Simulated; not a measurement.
## AgO: 15 steps of 2.0 fs from 500 K

Level of theory: DFT, PBE, all-electron LAPW, scalar-relativistic.

Command: `dft run input.yaml --threads 2 --pin off --max-ram 6144MiB --backend cpu --events-out ev --progress --plain --runs-dir out` The run took 11 min on 2 threads of Arm Neoverse V2, on a shared host, peak memory 0.83 GiB.

```yaml
crystal:
  lattice:
    - [2.926, -1.739, 0.0]
    - [2.926, 1.739, 0.0]
    - [-1.6523783683, 0.0, 5.2406746444]
  atoms:
    - { symbol: Ag, position: [0.0, 0.5, 0.0] }
    - { symbol: Ag, position: [0.5, 0.0, 0.5] }
    - { symbol: O, position: [0.916, 0.084, 0.25] }
    - { symbol: O, position: [0.084, 0.916, 0.75] }
kpoints:
  mp_grid: { grid: [6, 6, 4] }
scf:
  occupations: { method: fermi_dirac, width: 0.08 }
hamiltonian:
  xc: pbe
  pseudopotentials: { kind: all_electron, lapw: { basis_error: 0.001 } }
output:
  forces: true
  stress: true
md:
  timestep: 2.0
  n_steps: 15
  ensemble: nve
  temperature: 500
  initial_velocities: maxwell_boltzmann
  seed: 162975
```

The cell comes from COD entry 1509488, which wasn't checked; take it as a given geometry.

Each frame lists Cartesian positions (Å) and forces (eV/Å). Free energies count from the first step, -293404.3771 eV.

Step 0 (t = 0.0 fs): E = 0.0 meV, T = 500 K, conserved energy 0.0 meV

```
Ag    1.4630    0.8695    0.0000     0.000   0.000   0.000
Ag    0.6368   -0.8695    2.6203     0.000   0.000   0.000
O     2.5129   -1.4468    1.3102     0.000   0.700   0.000
O     1.6867    1.4468    3.9305     0.000  -0.700   0.000
```

Step 1 (t = 2.0 fs): E = +14.1 meV, T = 464 K, conserved energy +0.1 meV

```
Ag    1.4647    0.8697   -0.0007     0.001   0.014   0.016
Ag    0.6350   -0.8707    2.6213    -0.016   0.037  -0.044
O     2.5292   -1.4532    1.3014     0.001   0.733  -0.005
O     1.6710    1.4597    3.9375     0.014  -0.784   0.033
```

Step 2 (t = 4.0 fs): E = +26.5 meV, T = 432 K, conserved energy +0.1 meV

```
Ag    1.4664    0.8699   -0.0014     0.001   0.029   0.032
Ag    0.6332   -0.8718    2.6222    -0.034   0.075  -0.090
O     2.5454   -1.4578    1.2927     0.003   0.752  -0.010
O     1.6554    1.4707    3.9446     0.030  -0.856   0.068
```

Step 3 (t = 6.0 fs): E = +36.4 meV, T = 407 K, conserved energy +0.1 meV

```
Ag    1.4681    0.8701   -0.0020     0.002   0.043   0.048
Ag    0.6314   -0.8730    2.6231    -0.053   0.112  -0.136
O     2.5617   -1.4605    1.2839     0.005   0.760  -0.015
O     1.6398    1.4796    3.9519     0.046  -0.914   0.103
```

Step 4 (t = 8.0 fs): E = +43.3 meV, T = 389 K, conserved energy +0.2 meV

```
Ag    1.4698    0.8704   -0.0027     0.002   0.056   0.063
Ag    0.6296   -0.8741    2.6239    -0.070   0.147  -0.179
O     2.5780   -1.4614    1.2751     0.006   0.754  -0.017
O     1.6244    1.4863    3.9594     0.062  -0.958   0.133
```

Step 5 (t = 10.0 fs): E = +46.8 meV, T = 380 K, conserved energy +0.2 meV

```
Ag    1.4715    0.8706   -0.0033     0.002   0.069   0.077
Ag    0.6278   -0.8751    2.6247    -0.084   0.179  -0.218
O     2.5943   -1.4605    1.2663     0.005   0.737  -0.016
O     1.6091    1.4908    3.9673     0.077  -0.984   0.157
```

Step 6 (t = 12.0 fs): E = +46.8 meV, T = 380 K, conserved energy +0.1 meV

```
Ag    1.4732    0.8709   -0.0039     0.001   0.080   0.091
Ag    0.6259   -0.8761    2.6254    -0.094   0.204  -0.249
O     2.6106   -1.4579    1.2574     0.002   0.709  -0.011
O     1.5939    1.4928    3.9755     0.091  -0.993   0.169
```

Step 7 (t = 14.0 fs): E = +43.6 meV, T = 388 K, conserved energy +0.1 meV

```
Ag    1.4749    0.8712   -0.0044    -0.001   0.090   0.105
Ag    0.6240   -0.8770    2.6260    -0.099   0.223  -0.273
O     2.6269   -1.4535    1.2485    -0.005   0.670   0.000
O     1.5790    1.4924    3.9841     0.104  -0.983   0.168
```

Step 8 (t = 16.0 fs): E = +37.6 meV, T = 403 K, conserved energy +0.1 meV

```
Ag    1.4766    0.8716   -0.0050    -0.003   0.099   0.119
Ag    0.6220   -0.8779    2.6265    -0.098   0.233  -0.286
O     2.6432   -1.4475    1.2396    -0.016   0.624   0.017
O     1.5644    1.4897    3.9932     0.117  -0.956   0.151
```

Step 9 (t = 18.0 fs): E = +29.7 meV, T = 423 K, conserved energy 0.0 meV

```
Ag    1.4783    0.8720   -0.0055    -0.008   0.105   0.133
Ag    0.6200   -0.8786    2.6269    -0.091   0.236  -0.290
O     2.6595   -1.4400    1.2307    -0.032   0.570   0.041
O     1.5500    1.4846    4.0025     0.132  -0.911   0.115
```

Step 10 (t = 20.0 fs): E = +21.0 meV, T = 446 K, conserved energy -0.1 meV

```
Ag    1.4800    0.8724   -0.0059    -0.016   0.108   0.148
Ag    0.6180   -0.8793    2.6272    -0.080   0.230  -0.283
O     2.6757   -1.4311    1.2220    -0.056   0.511   0.074
O     1.5360    1.4774    4.0122     0.151  -0.849   0.061
```

Step 11 (t = 22.0 fs): E = +12.6 meV, T = 467 K, conserved energy -0.2 meV

```
Ag    1.4817    0.8728   -0.0063    -0.026   0.108   0.164
Ag    0.6160   -0.8798    2.6274    -0.064   0.218  -0.268
O     2.6918   -1.4210    1.2134    -0.087   0.448   0.115
O     1.5223    1.4681    4.0220     0.177  -0.774  -0.011
```

Step 12 (t = 24.0 fs):

```
Ag    1.4834    0.8733   -0.0066
Ag    0.6139   -0.8803    2.6275
O     2.7076   -1.4098    1.2051
O     1.5090    1.4570    4.0318
```

Step 13 (t = 26.0 fs): E = +1.8 meV, T = 495 K, conserved energy -0.3 meV

```
Ag    1.4851    0.8739   -0.0069    -0.057   0.096   0.197
Ag    0.6118   -0.8808    2.6275    -0.024   0.177  -0.218
O     2.7231   -1.3976    1.1972    -0.176   0.316   0.221
O     1.4963    1.4442    4.0414     0.258  -0.590  -0.200
```

Step 14 (t = 28.0 fs): E = +1.3 meV, T = 496 K, conserved energy -0.4 meV

```
Ag    1.4867    0.8744   -0.0070    -0.078   0.086   0.213
Ag    0.6097   -0.8811    2.6274    -0.002   0.151  -0.187
O     2.7383   -1.3848    1.1898    -0.233   0.251   0.284
O     1.4841    1.4299    4.0505     0.314  -0.488  -0.310
```

Step 15 (t = 30.0 fs): E = +4.7 meV, T = 487 K, conserved energy -0.4 meV

```
Ag    1.4883    0.8750   -0.0072    -0.101   0.072   0.229
Ag    0.6076   -0.8815    2.6273     0.019   0.124  -0.154
O     2.7528   -1.3713    1.1831    -0.297   0.187   0.349
O     1.4728    1.4145    4.0588     0.379  -0.383  -0.424
```

Give the energy and forces of step 12.

E = +5.8 meV, T = 484 K, conserved energy -0.3 meV
```
Ag    1.4834    0.8733   -0.0066    -0.040   0.104   0.180
Ag    0.6139   -0.8803    2.6275    -0.045   0.200  -0.246
O     2.7076   -1.4098    1.2051    -0.127   0.383   0.164
O     1.5090    1.4570    4.0318     0.212  -0.686  -0.099
```

What is the mean temperature over the last 8 frames?

463 K; so short a run of so small a cell isn't equilibrated.
